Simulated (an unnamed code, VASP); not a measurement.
# Pt: VASP beside the unnamed code

```
Pt
1.0
     0.00000   -1.95897   -1.95897
     0.00000    1.95897   -1.95897
     3.91794    0.00000    0.00000
Pt
2
Cartesian
  1.9590 0.0000 -1.9590
  0.0000 0.0000 0.0000
```

Alike in both runs: task single point; functional PBEsol; k mesh 16 × 16 × 12; occupations gaussian, width 0.15 eV; no spin polarisation.

|  | VASP | unnamed code |
| --- | --- | --- |
| version | VASP 6.6.1 | unnamed code |
| potentials or method | VASP PAW PBE potentials, release 64 (Pt) | scalar-relativistic, plane waves, PAW |
| plane-wave cutoff (eV) | 520 | 420 |
| valence electrons in the cell | 20 | 36 |

VASP gave:

* gap on the k mesh at the Fermi level (eV): none
* pressure (GPa): -0.3

**Question.** Which values does the unnamed code return?

**Answer.** gap on the k mesh at the Fermi level (eV): none; pressure (GPa): 0.1.

A gap of «none» marks a metal or a gap that the smearing closes. With one functional, cell and mesh, what is left measures potentials, basis and numerics. The two sets of potentials don't hold the same shells in valence. The unnamed code warned: «pseudo_functional_mismatch».

Caveats: the PAW data sets were made with another functional, which shifts forces and pressure a little (VASP); the run breaks the cell's symmetry a little (VASP). Spin-orbit coupling is left out, which matters for the levels of Pt.

Run times:

|  | VASP | unnamed code |
| --- | --- | --- |
| wall time | not given | 7.8 s |
| run on | 1 core | 2 threads |
| processor | Intel Xeon Platinum 8559C (Emerald Rapids) | Arm Neoverse N1 |
| launch command | `mpirun -np 1 vasp_std > vasp.out` | `dft run input.yaml --threads 2 --pin off --max-ram 4096MiB --backend cpu --events-out ev --progress --plain --runs-dir out` |

Each run was timed once on a shared host, so it is rough. A time includes anything else that the run computed. The unnamed code was a development build.
